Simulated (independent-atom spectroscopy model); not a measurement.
Calculated for a thin film: kinematic factor at the mean atomic weight, Rutherford cross section in the laboratory frame with L'Ecuyer screening, area = atoms × cross section. Energy loss, isotope splitting and nuclear resonances are left out, resolution is ideal, and atoms about as light as the ion give no peak. Conditions: 1 MeV ⁴He ions, scattering angle 165°.

Task: Which composition gives this spectrum?

| energy (keV) | relative intensity |
| --- | --- |
| 610 | 16.7 |
| 754 | 22.5 |
| 888 | 100.0 |

In this model the signal per atom, relative to the largest, is 0.0836 for the peak at 610, 0.225 for the peak at 754, 1.00 for the peak at 888.

A. Cs₃FeS₃
B. CsFe₂S₃
C. CsFeS₂
D. Cs₂FeS

Result: C. Assignments: 610 S, 754 Fe, 888 Cs. Intensity over signal per atom gives S 16.7/0.0836 ≈ 200, Fe 22.5/0.225 ≈ 100, Cs 100.0/1.00 ≈ 100, in the ratio 2 : 1 : 1.
